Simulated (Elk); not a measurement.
## Polar Kerr spectrum of TbSe (Fm-3m)

```xyz
2
Lattice="0.0000 2.8705 2.8705 2.8705 0.0000 2.8705 2.8705 2.8705 0.0000" Properties=species:S:1:pos:R:3 pbc="T T T"
Tb    0.0000    0.0000    0.0000
Se    2.8705    2.8705    2.8705
```

The source of the geometry is a structure as deposited in COD; atoms and cell stay fixed.

Functional, mesh and filling: PBE, 10×10×10 k mesh, Fermi–Dirac smearing of 0.05 eV. Elk is version 11.2.3 with local patches, all-electron APW+lo. Site moments are integrated in spheres about the atoms. Seed fields start moments on Tb1↑.

Spin–orbit coupling is on, with moments along z. The ground state is converged again, to looser thresholds, on a 15×15×15 mesh, where the moments are read and the optical conductivity of independent particles is summed with a Lorentzian width of 0.2 eV and a Drude term of the same width. θ + iε = −σxy/(σxx √(1 + 4πiσxx/ω)) for light along z, polarised along x, and the spin magnetisation along +z, which has the majority spins' angular momentum along −z.

```json
{"ħω (eV)": "0.40", "rotation θ (°)": "-0.081", "ellipticity ε (°)": "+0.585", "Re σxx (10¹⁵ s⁻¹)": "3.59", "ω Im σxy (10³⁰ s⁻²)": "+0.164"}
{"ħω (eV)": "0.70", "rotation θ (°)": "-0.909", "ellipticity ε (°)": "+1.104", "Re σxx (10¹⁵ s⁻¹)": "2.74", "ω Im σxy (10³⁰ s⁻²)": "+0.507"}
{"ħω (eV)": "1.00", "rotation θ (°)": "-1.703", "ellipticity ε (°)": "+0.544", "Re σxx (10¹⁵ s⁻¹)": "2.19", "ω Im σxy (10³⁰ s⁻²)": "+0.716"}
{"ħω (eV)": "1.30", "rotation θ (°)": "-2.130", "ellipticity ε (°)": "-0.440", "Re σxx (10¹⁵ s⁻¹)": "1.56", "ω Im σxy (10³⁰ s⁻²)": "+0.502"}
{"ħω (eV)": "1.60", "rotation θ (°)": "-1.216", "ellipticity ε (°)": "-1.309", "Re σxx (10¹⁵ s⁻¹)": "1.53", "ω Im σxy (10³⁰ s⁻²)": "+0.272"}
{"ħω (eV)": "1.90", "rotation θ (°)": "-0.899", "ellipticity ε (°)": "-1.111", "Re σxx (10¹⁵ s⁻¹)": "1.22", "ω Im σxy (10³⁰ s⁻²)": "+0.162"}
{"ħω (eV)": "2.20", "rotation θ (°)": "-0.575", "ellipticity ε (°)": "-1.552", "Re σxx (10¹⁵ s⁻¹)": "0.96", "ω Im σxy (10³⁰ s⁻²)": "+0.147"}
{"ħω (eV)": "2.49", "rotation θ (°)": "+0.328", "ellipticity ε (°)": "-1.311", "Re σxx (10¹⁵ s⁻¹)": "1.00", "ω Im σxy (10³⁰ s⁻²)": "+0.184"}
{"ħω (eV)": "2.79", "rotation θ (°)": "+0.630", "ellipticity ε (°)": "-0.579", "Re σxx (10¹⁵ s⁻¹)": "1.11", "ω Im σxy (10³⁰ s⁻²)": "+0.175"}
{"ħω (eV)": "3.09", "rotation θ (°)": "+0.164", "ellipticity ε (°)": "-0.054", "Re σxx (10¹⁵ s⁻¹)": "1.44", "ω Im σxy (10³⁰ s⁻²)": "+0.050"}
{"ħω (eV)": "3.39", "rotation θ (°)": "-0.088", "ellipticity ε (°)": "-0.143", "Re σxx (10¹⁵ s⁻¹)": "1.85", "ω Im σxy (10³⁰ s⁻²)": "+0.058"}
{"ħω (eV)": "3.69", "rotation θ (°)": "-0.259", "ellipticity ε (°)": "-0.121", "Re σxx (10¹⁵ s⁻¹)": "2.35", "ω Im σxy (10³⁰ s⁻²)": "+0.026"}
{"ħω (eV)": "3.99", "rotation θ (°)": "-0.441", "ellipticity ε (°)": "-0.405", "Re σxx (10¹⁵ s⁻¹)": "2.86", "ω Im σxy (10³⁰ s⁻²)": "+0.328"}
{"ħω (eV)": "4.29", "rotation θ (°)": "-0.081", "ellipticity ε (°)": "-0.528", "Re σxx (10¹⁵ s⁻¹)": "3.21", "ω Im σxy (10³⁰ s⁻²)": "+0.639"}
{"ħω (eV)": "4.59", "rotation θ (°)": "-0.045", "ellipticity ε (°)": "-0.340", "Re σxx (10¹⁵ s⁻¹)": "3.81", "ω Im σxy (10³⁰ s⁻²)": "+0.520"}
{"ħω (eV)": "4.89", "rotation θ (°)": "-0.189", "ellipticity ε (°)": "-0.417", "Re σxx (10¹⁵ s⁻¹)": "4.25", "ω Im σxy (10³⁰ s⁻²)": "+0.755"}
{"ħω (eV)": "5.19", "rotation θ (°)": "-0.080", "ellipticity ε (°)": "-0.546", "Re σxx (10¹⁵ s⁻¹)": "4.60", "ω Im σxy (10³⁰ s⁻²)": "+1.056"}
{"ħω (eV)": "5.49", "rotation θ (°)": "+0.243", "ellipticity ε (°)": "-0.648", "Re σxx (10¹⁵ s⁻¹)": "4.77", "ω Im σxy (10³⁰ s⁻²)": "+1.088"}
{"ħω (eV)": "5.79", "rotation θ (°)": "+0.340", "ellipticity ε (°)": "-0.080", "Re σxx (10¹⁵ s⁻¹)": "5.13", "ω Im σxy (10³⁰ s⁻²)": "-0.090"}
{"ħω (eV)": "6.09", "rotation θ (°)": "+0.144", "ellipticity ε (°)": "-0.127", "Re σxx (10¹⁵ s⁻¹)": "5.45", "ω Im σxy (10³⁰ s⁻²)": "+0.100"}
{"ħω (eV)": "6.39", "rotation θ (°)": "+0.061", "ellipticity ε (°)": "+0.106", "Re σxx (10¹⁵ s⁻¹)": "5.63", "ω Im σxy (10³⁰ s⁻²)": "-0.321"}
{"ħω (eV)": "6.68", "rotation θ (°)": "-0.079", "ellipticity ε (°)": "-0.101", "Re σxx (10¹⁵ s⁻¹)": "6.07", "ω Im σxy (10³⁰ s⁻²)": "+0.380"}
{"ħω (eV)": "6.98", "rotation θ (°)": "-0.064", "ellipticity ε (°)": "-0.093", "Re σxx (10¹⁵ s⁻¹)": "6.17", "ω Im σxy (10³⁰ s⁻²)": "+0.341"}
```

Question: What spin and orbital moments go with this spectrum?

Answer: Site moments (μB): Tb1 5.51, Se2 -0.03. Cell moment 5.48 μB. Orbital moments in the spheres (μB, signed like the spin moments): Tb1 +1.417, Se2 -0.002.

Elk makes no search for lower states. An unnamed-code run of the same cell ends with similar spin moments, but no second code checked the orbital moments or the optical spectrum, which moves with the basis, the empty states and the mesh. Without U a semilocal functional puts the f levels too near the Fermi level, which can change moments and the order of magnetic states; site and cell moments are spin moments. With open f shells a run can end in a state that isn't the lowest. Elk adds the coupling by second variation, which makes splittings of heavy p states low. The state reached may lie above the lowest one, so it isn't offered as the ground state. The magnetic state is the one that this cell and start allow. It needn't be the compound's measured order, which may need a larger cell or be absent.

Timing: the Elk run behind this (2 atoms in its input) took 10 min on 2 threads of Arm Neoverse V2. Launch command: `OMP_NUM_THREADS=2 elk`. The host was shared, so the time is rough.
